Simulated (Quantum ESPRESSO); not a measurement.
# CuCl2: band structure with PBEsol

Crystal: CuCl2.

```
CELL_PARAMETERS angstrom
-2.25486 2.25486 6.85990
2.25486 -2.25486 6.85990
2.25486 2.25486 -6.85990
ATOMIC_POSITIONS crystal
Cu 0.00000 0.00000 0.00000
Cl 0.00000 0.50000 0.50000
Cl 0.50000 0.00000 0.50000
```

Measurements of this composition are mostly on another form, of space group No. 12.

```json
{"Program": "Quantum ESPRESSO 7.5", "Task": "band structure", "Functional": "PBEsol", "Potentials or basis": "GBRV 1.5 PBEsol", "Cutoff": "762 eV", "Density cutoff": "6095 eV", "k mesh": "8 × 8 × 8", "Occupations": "fermi-dirac, width 0.05 eV", "Spin": "no spin polarisation", "Mixing beta": "0.5", "Most SCF iterations": "120", "SCF threshold": "6e-10 Ry"}
```

```yaml
Pressure: -0.9 GPa
Band_gap_on_the_k_mesh: none (metal or under the smearing width)
```

Stress tensor (GPa, compression positive):
```
-1.33  0.00  0.00
 0.00 -1.33  0.00
 0.00  0.00 -0.05
```

Levels at the corners of the path, in eV from the Fermi level:
| point | band 13 | band 14 | band 15 | band 16 | band 17 | band 18 | band 19 | band 20 | band 21 | band 22 |
| --- | --- | --- | --- | --- | --- | --- | --- | --- | --- | --- |
| Γ | -1.57 | -1.35 | -0.98 | -0.68 | -0.68 | 3.08 | 5.84 | 7.96 | 8.87 | 10.15 |
| X | -0.82 | -0.33 | -0.33 | 0.22 | 1.99 | 5.26 | 8.18 | 8.39 | 8.42 | 8.48 |
| Y | -0.83 | -0.37 | -0.34 | 0.16 | 1.87 | 5.33 | 7.86 | 8.33 | 8.35 | 8.92 |
| S | -1.57 | -1.39 | -0.56 | -0.43 | -0.37 | 6.42 | 6.43 | 8.02 | 8.35 | 9.20 |
| Γ | -1.57 | -1.35 | -0.98 | -0.68 | -0.68 | 3.08 | 5.84 | 7.96 | 8.87 | 10.15 |
| Z | -1.57 | -1.35 | -0.98 | -0.68 | -0.68 | 3.14 | 6.18 | 7.33 | 9.63 | 9.87 |
| S1 | -1.57 | -1.39 | -0.56 | -0.43 | -0.37 | 6.42 | 6.43 | 8.02 | 8.35 | 9.20 |
| N | -1.57 | -1.39 | -0.56 | -0.43 | -0.35 | 6.45 | 6.53 | 8.09 | 8.14 | 9.84 |
| P | -0.82 | -0.33 | -0.33 | 0.22 | 1.99 | 5.26 | 8.17 | 8.30 | 8.30 | 8.80 |
| Y1 | -0.83 | -0.37 | -0.34 | 0.16 | 1.87 | 5.33 | 7.86 | 8.33 | 8.35 | 8.92 |
| Z | -1.57 | -1.35 | -0.98 | -0.68 | -0.68 | 3.14 | 6.18 | 7.33 | 9.63 | 9.87 |
| X | -0.82 | -0.33 | -0.33 | 0.22 | 1.99 | 5.26 | 8.18 | 8.39 | 8.42 | 8.48 |
| P | -0.82 | -0.33 | -0.33 | 0.22 | 1.99 | 5.26 | 8.17 | 8.30 | 8.30 | 8.80 |

Wall time 11 min on 2 MPI ranks on Intel(R) Xeon(R) Platinum 8259CL CPU @ 2.50GHz (Skylake/Cascade Lake) (shared host), peak memory 0.92 GiB a rank.

Caveat: an odd number of electrons without spin polarisation forces a metal; a magnetic or distorted state may lie lower; the run has no spin polarisation; semilocal functionals often make such compounds metallic where correlation or magnetic order opens a gap, which also shifts bond lengths. With open d or f shells a metallic result of PBEsol can be an artefact of self-interaction; +U or a hybrid may open a gap.
